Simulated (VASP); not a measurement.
RbBi2: band structure with PBEsol

RbBi2:

```
Rb Bi
1.0
     0.00000    4.75754    4.75754
     4.75754    0.00000    4.75754
     4.75754    4.75754    0.00000
Rb Bi
2 4
Direct
  0.50000 0.50000 0.50000
  0.75000 0.75000 0.75000
  0.62500 0.12500 0.12500
  0.12500 0.12500 0.12500
  0.12500 0.12500 0.62500
  0.12500 0.62500 0.12500
```

The cell is a database's computed one.

* Program: VASP 6.6.1
* Task: band structure
* Functional: PBEsol
* Potentials or basis: VASP PAW PBE potentials, release 64 (Rb_sv, Bi_d)
* Cutoff: 520 eV
* k mesh: 8 × 8 × 8
* Occupations: methfessel-paxton, width 0.1 eV
* Spin: spin-orbit coupling, no magnetisation
* Further INCAR settings: ALGO = Normal; EDIFF = 1e-06; NBANDS = 94

* Pressure: 0.4 GPa
* Valence electrons inside the program's atomic spheres: Rb 7.32; Bi 12.80

Run time: 48 min on 4 MPI ranks on Intel(R) Xeon(R) Platinum 8259CL CPU @ 2.50GHz (Skylake/Cascade Lake), with other jobs on the host, peak memory 1.7 GiB a rank.

Caveat: the PAW data sets were made with another functional, which shifts forces and pressure a little.
